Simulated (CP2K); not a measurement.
# SiC (Moissanite 3C) (F-43m) in CP2K: settings compared, part 3 of 3

CP2K 2026.2. The steps go on from the part before.

**5. Band structure, r2SCAN**

sic_bands.inp

```
&GLOBAL
  PROJECT sic_bands
  RUN_TYPE ENERGY_FORCE
  PRINT_LEVEL LOW
&END GLOBAL
&FORCE_EVAL
  METHOD QS
  STRESS_TENSOR ANALYTICAL
  &DFT
    BASIS_SET_FILE_NAME BASIS_MOLOPT_UZH
    POTENTIAL_FILE_NAME POTENTIAL_UZH
    &MGRID
      CUTOFF 675
      REL_CUTOFF 60
      NGRIDS 4
    &END MGRID
    &QS
      METHOD GPW
      EPS_DEFAULT 1.0E-9
    &END QS
    &KPOINTS
      SCHEME MONKHORST-PACK 10 10 10
      GAMMA_CENTERED T
      SYMMETRY T
      SYMMETRY_BACKEND SPGLIB
    &END KPOINTS
    &SCF
      SCF_GUESS ATOMIC
      EPS_SCF 1.0E-6
      MAX_SCF 100
      ADDED_MOS 10
      CHOLESKY OFF
      EPS_EIGVAL 1.0E-7
      &DIAGONALIZATION ON
        ALGORITHM STANDARD
      &END DIAGONALIZATION
      &MIXING ON
        METHOD BROYDEN_MIXING
        ALPHA 0.4
        BETA 1.5
        NBUFFER 8
      &END MIXING
      &SMEAR ON
        METHOD FERMI_DIRAC
        ELECTRONIC_TEMPERATURE 1160.45
      &END SMEAR
    &END SCF
    &XC
      &XC_FUNCTIONAL
        &MGGA_X_R2SCAN
        &END MGGA_X_R2SCAN
        &MGGA_C_R2SCAN
        &END MGGA_C_R2SCAN
      &END XC_FUNCTIONAL
    &END XC
    &PRINT
      &KPOINTS ON
      &END KPOINTS
      &MULLIKEN ON
      &END MULLIKEN
      &MO ON
        ENERGIES T
        OCCUPATION_NUMBERS T
        &EACH
          QS_SCF 0
        &END EACH
        ADD_LAST NUMERIC
      &END MO
      &BAND_STRUCTURE
        FILE_NAME bands.bs
        ADDED_MOS 4
        &KPOINT_SET
          UNITS B_VECTOR
          NPOINTS 10
          SPECIAL_POINT GAMMA 0.00000000 0.00000000 0.00000000
          SPECIAL_POINT X 0.50000000 0.00000000 0.50000000
          SPECIAL_POINT W 0.50000000 0.25000000 0.75000000
          SPECIAL_POINT K 0.37500000 0.37500000 0.75000000
          SPECIAL_POINT GAMMA 0.00000000 0.00000000 0.00000000
          SPECIAL_POINT L 0.50000000 0.50000000 0.50000000
          SPECIAL_POINT U 0.62500000 0.25000000 0.62500000
          SPECIAL_POINT W 0.50000000 0.25000000 0.75000000
          SPECIAL_POINT L 0.50000000 0.50000000 0.50000000
          SPECIAL_POINT K 0.37500000 0.37500000 0.75000000
        &END KPOINT_SET
        &KPOINT_SET
          UNITS B_VECTOR
          NPOINTS 10
          SPECIAL_POINT U 0.62500000 0.25000000 0.62500000
          SPECIAL_POINT X 0.50000000 0.00000000 0.50000000
        &END KPOINT_SET
      &END BAND_STRUCTURE
    &END PRINT
  &END DFT
  &SUBSYS
    &CELL
      A 3.0815713524 0.0000000000 0.0000000000
      B 1.5407856762 2.6687190748 0.0000000000
      C 1.5407856762 0.8895730249 2.5160924731
      PERIODIC XYZ
    &END CELL
    &COORD
      SCALED
      Si  0.0000000000 0.0000000000 0.0000000000
      C   0.7500000000 0.7500000000 0.7500000000
    &END COORD
    &KIND Si
      BASIS_SET TZVP-MOLOPT-SCAN-GTH-q4
      POTENTIAL GTH-SCAN-q4
    &END KIND
    &KIND C
      BASIS_SET TZVP-MOLOPT-SCAN-GTH-q4
      POTENTIAL GTH-SCAN-q4
    &END KIND
    &PRINT
      &ATOMIC_COORDINATES ON
      &END ATOMIC_COORDINATES
      &CELL ON
      &END CELL
      &SYMMETRY ON
      &END SYMMETRY
    &END PRINT
  &END SUBSYS
  &PRINT
    &FORCES ON
    &END FORCES
    &STRESS_TENSOR ON
    &END STRESS_TENSOR
  &END PRINT
&END FORCE_EVAL
```

Potentials or basis: POTENTIAL_UZH Si GTH-SCAN-q4, C GTH-SCAN-q4; TZVP-MOLOPT-SCAN-GTH basis.

The run is started by

```bash
> OMP_NUM_THREADS=2 cp2k.psmp -i sic_bands.inp -o sic_bands.out
```

sic_bands.out:

```text

 CP2K| version string:                                       CP2K version 2026.2
 CP2K| Input file name                                             sic_bands.inp

 GLOBAL| Force Environment number                                              1
 GLOBAL| Basis set file name                                    BASIS_MOLOPT_UZH
 GLOBAL| Potential file name                                       POTENTIAL_UZH
 GLOBAL| MM Potential file name                                     MM_POTENTIAL
 GLOBAL| Coordinate file name                                      __STD_INPUT__
 GLOBAL| Method name                                                        CP2K
 GLOBAL| Project name                                                  sic_bands
 GLOBAL| Run type                                                   ENERGY_FORCE
 GLOBAL| FFT library                                                       FFTW3
[... 5 lines left out ...]
 GLOBAL| Global print level                                                  LOW
 GLOBAL| Total number of message passing processes                             1
 GLOBAL| Number of threads for this process                                    2
 GLOBAL| CPU model name                                                  UNKNOWN

 CELL| Volume [angstrom^3]:                                            20.691963
 CELL| Vector a [angstrom]:       3.082     0.000     0.000   |a| =     3.081571
 CELL| Vector b [angstrom]:       1.541     2.669     0.000   |b| =     3.081571
 CELL| Vector c [angstrom]:       1.541     0.890     2.516   |c| =     3.081571
 CELL| Angle (b,c), alpha [degree]:                                    60.000000
 CELL| Angle (a,c), beta  [degree]:                                    60.000000
[... 472 lines left out ...]
 KPOINTS| Number of added MOs/bands                                            4
 KPOINTS| Number of k-points in set    1                                      91
 KPOINTS| In units of b-vector [2pi/Bohr]
 KPOINTS| Special point     1       GAMMA     0.000000     0.000000     0.000000
 KPOINTS| Special point     2           X     0.500000     0.000000     0.500000
 KPOINTS| Special point     3           W     0.500000     0.250000     0.750000
 KPOINTS| Special point     4           K     0.375000     0.375000     0.750000
 KPOINTS| Special point     5       GAMMA     0.000000     0.000000     0.000000
 KPOINTS| Special point     6           L     0.500000     0.500000     0.500000
 KPOINTS| Special point     7           U     0.625000     0.250000     0.625000
 KPOINTS| Special point     8           W     0.500000     0.250000     0.750000
 KPOINTS| Special point     9           L     0.500000     0.500000     0.500000
 KPOINTS| Special point    10           K     0.375000     0.375000     0.750000
 KPOINTS| Number of k-points in set    2                                      11
 KPOINTS| In units of b-vector [2pi/Bohr]
 KPOINTS| Special point     1           U     0.625000     0.250000     0.625000
 KPOINTS| Special point     2           X     0.500000     0.000000     0.500000

 ENERGY| Total FORCE_EVAL ( QS ) energy [hartree]             -9.647129082541488

 FORCES| Atomic forces [hartree/bohr]
 FORCES|   Atom     x               y               z               |f|
 FORCES|      1 -2.07751506E-09 -4.56551869E-07 -6.26055097E-07   7.74847668E-07
 FORCES|      2  1.91931538E-09  4.56450756E-07  6.26532467E-07   7.75173469E-07
 FORCES| Sum    -1.58199674E-10 -1.01113207E-10  4.77369935E-10
 FORCES| Total atomic force                                       5.12964982E-10

 STRESS| Analytical stress tensor [bar]
 STRESS|                        x                   y                   z
 STRESS|      x       -9.32419743096E+03  -2.56917525983E-01   4.21396416559E-01
 STRESS|      y       -2.56917525983E-01  -9.31708638021E+03  -8.38674399241E+00
 STRESS|      z        4.21396416559E-01  -8.38674399241E+00  -9.32659471304E+03
 STRESS| 1/3 Trace                                            -9.32262617474E+03
 STRESS| Determinant                                          -8.10241222254E+11

 STRESS| Eigenvectors and eigenvalues of the analytical stress tensor [bar]
 STRESS|                        1                   2                   3
 STRESS| Eigenvalues  -9.33148863332E+03  -9.32420555358E+03  -9.31218433731E+03
 STRESS|      x          -0.032225345497      0.998827650834     -0.036122721881
 STRESS|      y           0.502527889429      0.047433002010      0.863258843376
 STRESS|      z           0.863960211731      0.009666139293     -0.503467296155
```

What came out:

```yaml
Free_energy: -262.5117 eV
Pressure: -0.9 GPa
Band_gap_on_the_k_mesh: 1.76 eV, indirect (least direct gap 5.16 eV)
Band_gap_along_the_path: 1.76 eV, indirect (least direct gap 5.16 eV)
Mulliken_charges: Si +0.93; C -0.93 e
```

Levels at the corners of the path, in eV from the valence-band top:
```
point  band 1  band 2  band 3  band 4  band 5  band 6  band 7  band 8  band 9
    Γ  -16.25    0.00    0.00    0.00    6.83    7.70    7.70    7.70   16.48
    X  -11.15   -8.14   -3.40   -3.40    1.76    4.79   15.16   15.16   16.05
    W  -10.93   -7.34   -5.24   -4.88    5.87   10.14   10.25   10.53   15.31
    K  -11.16   -7.60   -5.79   -2.78    3.60    8.46   13.01   13.46   14.08
    Γ  -16.25    0.00    0.00    0.00    6.83    7.70    7.70    7.70   16.48
    L  -12.62   -8.91   -1.14   -1.14    5.96    7.81    7.81   11.66   18.40
    U  -11.16   -7.60   -5.79   -2.78    3.60    8.46   13.01   13.46   14.08
    W  -10.93   -7.34   -5.24   -4.88    5.87   10.14   10.25   10.53   15.31
    L  -12.62   -8.91   -1.14   -1.14    5.96    7.81    7.81   11.66   18.40
    K  -11.16   -7.60   -5.79   -2.78    3.60    8.46   13.01   13.46   14.08
    U  -11.16   -7.60   -5.79   -2.78    3.60    8.46   13.01   13.46   14.08
    X  -11.15   -8.14   -3.40   -3.40    1.76    4.79   15.16   15.16   16.05
```

Caveat: Mulliken charges move with the basis; the basis of atomic orbitals isn't converged, which shifts pressures, moduli and gaps.

**6. Band structure, TB-mBJ**

sic_bands.inp, as its differences from that of step 5:

```diff
@@ -2,3 +2,3 @@
   PROJECT sic_bands
-  RUN_TYPE ENERGY_FORCE
+  RUN_TYPE ENERGY
   PRINT_LEVEL LOW
@@ -7,3 +7,2 @@
   METHOD QS
-  STRESS_TENSOR ANALYTICAL
   &DFT
@@ -14,3 +13,3 @@
       REL_CUTOFF 60
-      NGRIDS 4
+      NGRIDS 5
     &END MGRID
@@ -44,3 +43,3 @@
         METHOD FERMI_DIRAC
-        ELECTRONIC_TEMPERATURE 1160.45
+        ELECTRONIC_TEMPERATURE 580.23
       &END SMEAR
@@ -49,6 +48,6 @@
       &XC_FUNCTIONAL
-        &MGGA_X_R2SCAN
-        &END MGGA_X_R2SCAN
-        &MGGA_C_R2SCAN
-        &END MGGA_C_R2SCAN
+        &MGGA_X_TB09
+        &END MGGA_X_TB09
+        &LDA_C_PW
+        &END LDA_C_PW
       &END XC_FUNCTIONAL
@@ -68,5 +67,10 @@
       &END MO
+      &LOWDIN ON
+      &END LOWDIN
+      &HIRSHFELD ON
+        SHAPE_FUNCTION DENSITY
+      &END HIRSHFELD
       &BAND_STRUCTURE
         FILE_NAME bands.bs
-        ADDED_MOS 4
+        ADDED_MOS 6
         &KPOINT_SET
@@ -107,8 +111,8 @@
     &KIND Si
-      BASIS_SET TZVP-MOLOPT-SCAN-GTH-q4
-      POTENTIAL GTH-SCAN-q4
+      BASIS_SET TZVP-MOLOPT-PBE-GTH-q4
+      POTENTIAL GTH-PBE-q4
     &END KIND
     &KIND C
-      BASIS_SET TZVP-MOLOPT-SCAN-GTH-q4
-      POTENTIAL GTH-SCAN-q4
+      BASIS_SET TZVP-MOLOPT-PBE-GTH-q4
+      POTENTIAL GTH-PBE-q4
     &END KIND
@@ -119,4 +123,2 @@
       &END CELL
-      &SYMMETRY ON
-      &END SYMMETRY
     &END PRINT
@@ -126,4 +128,2 @@
     &END FORCES
-    &STRESS_TENSOR ON
-    &END STRESS_TENSOR
   &END PRINT
```

Potentials or basis: POTENTIAL_UZH Si GTH-PBE-q4, C GTH-PBE-q4; TZVP-MOLOPT-PBE-GTH basis.

The run is started by

```bash
> OMP_NUM_THREADS=2 cp2k.psmp -i sic_bands.inp -o sic_bands.out
```

Results (log left out):

```yaml
Band_gap_on_the_k_mesh: 1.99 eV, indirect (least direct gap 5.15 eV)
Band_gap_along_the_path: 1.99 eV, indirect (least direct gap 5.15 eV)
Mulliken_charges: Si +0.23; C -0.23 e
Hirshfeld_charges: Si +0.30; C -0.30 e
```

Levels at the corners of the path, in eV from the valence-band top:
| point | band 2 | band 3 | band 4 | band 5 | band 6 | band 7 |
| --- | --- | --- | --- | --- | --- | --- |
| Γ | 0.00 | 0.00 | 0.00 | 7.86 | 7.95 | 7.95 |
| X | -7.63 | -3.16 | -3.16 | 1.99 | 4.79 | 15.43 |
| W | -6.78 | -5.02 | -4.59 | 5.80 | 10.25 | 10.45 |
| K | -7.07 | -5.51 | -2.56 | 3.69 | 8.43 | 13.22 |
| Γ | 0.00 | 0.00 | 0.00 | 7.86 | 7.95 | 7.95 |
| L | -8.45 | -1.03 | -1.03 | 6.23 | 7.94 | 7.94 |
| U | -7.07 | -5.51 | -2.56 | 3.69 | 8.43 | 13.22 |
| W | -6.78 | -5.02 | -4.59 | 5.80 | 10.25 | 10.45 |
| L | -8.45 | -1.03 | -1.03 | 6.23 | 7.94 | 7.94 |
| K | -7.07 | -5.51 | -2.56 | 3.69 | 8.43 | 13.22 |
| U | -7.07 | -5.51 | -2.56 | 3.69 | 8.43 | 13.22 |
| X | -7.63 | -3.16 | -3.16 | 1.99 | 4.79 | 15.43 |

Caveat: Mulliken charges move with the basis; this is a model potential without an energy functional, so only levels have meaning; the potentials were made for another functional, which shifts forces and pressure; the basis of atomic orbitals isn't converged, which shifts pressures, moduli and gaps.

**7. The runs side by side**

```tsv
level	potentials or basis	smearing	EPS_DEFAULT	NGRIDS	points a segment of the path (NPOINTS)	bands added on the path	CUTOFF of the grids	gap on the mesh (eV)	pressure (GPa)
PBE	POTENTIAL_UZH Si GTH-PBE-q4, C GTH-PBE-q4; TZVP-MOLOPT-PBE-GTH basis	fermi-dirac 0.05 eV	1.0E-9	4	10	4	450 Ry	1.55	2.7
LDA	GTH_POTENTIALS Si GTH-PADE-q4, C GTH-PADE-q4; TZVP-MOLOPT-PBE-GTH basis	fermi-dirac 0.01 eV	1.0E-9	5	6	6	450 Ry	1.52	-5.4
PBEsol	POTENTIAL_UZH Si GTH-PBE-q4, C GTH-PBE-q4; TZVP-MOLOPT-PBE-GTH basis	fermi-dirac 0.01 eV	1.0E-10	5	8	2	450 Ry	1.41	1.7
r2SCAN	POTENTIAL_UZH Si GTH-SCAN-q4, C GTH-SCAN-q4; TZVP-MOLOPT-SCAN-GTH basis	fermi-dirac 0.1 eV	1.0E-9	4	10	4	675 Ry	1.76	-0.9
TB-mBJ	POTENTIAL_UZH Si GTH-PBE-q4, C GTH-PBE-q4; TZVP-MOLOPT-PBE-GTH basis	fermi-dirac 0.05 eV	1.0E-9	5	10	6	675 Ry	1.99	-
```

Alike in all rows: task band structure; no spin polarisation; cell as given; k mesh 10 × 10 × 10.

Caveats: the basis of atomic orbitals isn't converged, which shifts pressures, moduli and gaps; the potentials were made for another functional, which shifts forces and pressure (some runs); this is a model potential without an energy functional, so only levels have meaning (some runs).

Absolute energies hang on the potentials; compare differences alone.

**8. Comparison with measurements**

Step 2. A measured gap of SiC is 2.4 eV (indirect; quoted in “Insight into the structural, elastic and electronic properties of a new orthorhombic 6O-SiC polytype”, 2020, pmc:7200658); the calculated 1.55 eV misses it by -0.85 eV. The value is that of PBE in an atomic basis (POTENTIAL_UZH Si GTH-PBE-q4, C GTH-PBE-q4; TZVP-MOLOPT-PBE-GTH basis), whose error adds to the functional's,, without temperature or zero-point motion. Semilocal functionals fall short of measured gaps as a rule.

Step 3. Measured gap of SiC: 2.4 eV (indirect; quoted in “Insight into the structural, elastic and electronic properties of a new orthorhombic 6O-SiC polytype”, 2020, pmc:7200658). This calculation gives 1.52 eV (-0.88 eV). The value is that of LDA in an atomic basis (GTH_POTENTIALS Si GTH-PADE-q4, C GTH-PADE-q4; TZVP-MOLOPT-PBE-GTH basis), whose error adds to the functional's,, without temperature or zero-point motion. Semilocal functionals fall short of measured gaps as a rule.

Step 4. Measured gap of SiC: 2.4 eV (indirect; quoted in “Insight into the structural, elastic and electronic properties of a new orthorhombic 6O-SiC polytype”, 2020, pmc:7200658). This calculation gives 1.41 eV (-0.99 eV). The value is that of PBEsol in an atomic basis (POTENTIAL_UZH Si GTH-PBE-q4, C GTH-PBE-q4; TZVP-MOLOPT-PBE-GTH basis), whose error adds to the functional's,, without temperature or zero-point motion. Semilocal functionals fall short of measured gaps as a rule.

Step 5. A measured gap of SiC is 2.4 eV (indirect; quoted in “Insight into the structural, elastic and electronic properties of a new orthorhombic 6O-SiC polytype”, 2020, pmc:7200658); the calculated 1.76 eV misses it by -0.64 eV. The value is that of r2SCAN in an atomic basis (POTENTIAL_UZH Si GTH-SCAN-q4, C GTH-SCAN-q4; TZVP-MOLOPT-SCAN-GTH basis), whose error adds to the functional's,, without temperature or zero-point motion.

Step 6. Measured gap of SiC: 2.4 eV (indirect; quoted in “Insight into the structural, elastic and electronic properties of a new orthorhombic 6O-SiC polytype”, 2020, pmc:7200658). This calculation gives 1.99 eV (-0.41 eV). The value is that of TB-mBJ in an atomic basis (POTENTIAL_UZH Si GTH-PBE-q4, C GTH-PBE-q4; TZVP-MOLOPT-PBE-GTH basis), whose error adds to the functional's,, without temperature or zero-point motion.
